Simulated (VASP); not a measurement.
The system is CdTe.

```
Te Cd
1.0
     4.63327    0.00000    0.00000
    -2.31663    4.01253    0.00000
     0.00000    0.00000    7.60243
Te Cd
2 2
Direct
  0.66667 0.33333 0.87464
  0.33333 0.66667 0.37464
  0.66667 0.33333 0.50036
  0.33333 0.66667 0.00036
```

Measurements of this composition are mostly on another form, of space group No. 216.

Base run:

| Quantity | Value |
| --- | --- |
| Program | VASP 6.6.1 |
| Functional | r2SCAN |
| Potentials or basis | VASP PAW PBE potentials, release 64 (Te, Cd) |
| Cutoff | 520 eV |
| k mesh | 8 × 8 × 4 |
| Occupations | gaussian, width 0.02 eV |
| Spin | no spin polarisation |

Its results: band gap on the k mesh 1.20 eV, direct.

Task: The run is repeated on the same cell with these changes: functional from r2SCAN to LDA; potentials or basis from VASP PAW PBE potentials, release 64 (Te, Cd) to VASP PAW LDA potentials, release 64 (Te, Cd). What comes out?

Result: Band gap on the k mesh 0.47 eV, direct.

Caveats: spin-orbit coupling is left out, which moves the levels of the heavy elements.

Wall times with 4 atoms in the input: LDA band structure, 7.2 min; r2SCAN band structure, 25 min. They ran on one MPI rank of AMD EPYC 7R13 (Zen 3). Launch command: `mpirun -np 1 vasp_std > vasp.out`. This isn't a like-for-like benchmark. The hosts were shared with other jobs.
